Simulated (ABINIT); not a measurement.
The system is SnS2 (Berndtite-2T).

```
Sn S
1.0
     3.63900    0.00000    0.00000
    -1.81950    3.15147    0.00000
     0.00000    0.00000    5.86800
Sn S
1 2
Direct
  0.00000 0.00000 0.00000
  0.66667 0.33333 0.75000
  0.33333 0.66667 0.25000
```

| Quantity | Value |
| --- | --- |
| Program | ABINIT 10.8.3 (patched build) |
| Task | relaxation of cell and atoms |
| Functional | PBEsol |
| Potentials or basis | PseudoDojo NC SR PBEsol v0.4.1 standard |
| Cutoff | 980 eV |
| k mesh | 6 × 6 × 4 |
| Occupations | fermi-dirac, width 0.05 eV |
| Spin | no spin polarisation |

At the start: pressure 1.5 GPa; volume 22.43 Å³/atom.

Where does the relaxation end?

Over 14 steps the energy falls by 2.5 meV/atom and the volume is 23.38 Å³/atom (+4.2 %); space group P-3m1 (No. 164, to 0.05 Å).

Step by step:
```tsv
step	energy change (eV)	largest force (eV/Å)	pressure (GPa)	volume (Å³)
1	0.0000	0.1343	1.49	67.30
2	-0.0027	0.0735	1.03	67.60
3	-0.0051	0.0489	0.10	68.28
4	-0.0052	0.0508	0.06	68.33
5	-0.0056	0.0417	-0.10	68.65
6	-0.0058	0.0220	-0.09	68.78
7	-0.0059	0.0013	-0.02	68.86
8	-0.0060	0.0190	0.05	68.92
9	-0.0063	0.0421	0.17	69.08
10	-0.0068	0.0556	0.25	69.39
11	-0.0072	0.0436	0.22	69.82
12	-0.0074	0.0148	0.09	70.13
13	-0.0074	0.0018	0.01	70.17
14	-0.0074	0.0001	0.00	70.15
```

Final structure:
```cif
data_structure
_symmetry_space_group_name_H-M 'P 1'
_symmetry_Int_Tables_number 1
_cell_length_a 3.6576
_cell_length_b 3.6576
_cell_length_c 6.0551
_cell_angle_alpha 90.000
_cell_angle_beta 90.000
_cell_angle_gamma 120.000
_cell_volume 70.15
loop_
_atom_site_label
_atom_site_type_symbol
_atom_site_fract_x
_atom_site_fract_y
_atom_site_fract_z
_atom_site_occupancy
Sn1 Sn 0.00000 0.00000 0.00000 1
S1 S 0.66667 0.33333 0.75647 1
S2 S 0.33333 0.66667 0.24353 1
```

Caveat: this functional lacks dispersion, which binds the layers, so the pressure and a relaxed spacing across them are unreliable.

The PBEsol cell relaxation behind this (3 atoms in its input) took 5.3 min of wall time on 4 MPI ranks of Arm Neoverse V2. Launch command: `mpirun --bind-to none -np 4 abinit run.abi > log 2>&1`. The host was shared with other jobs.
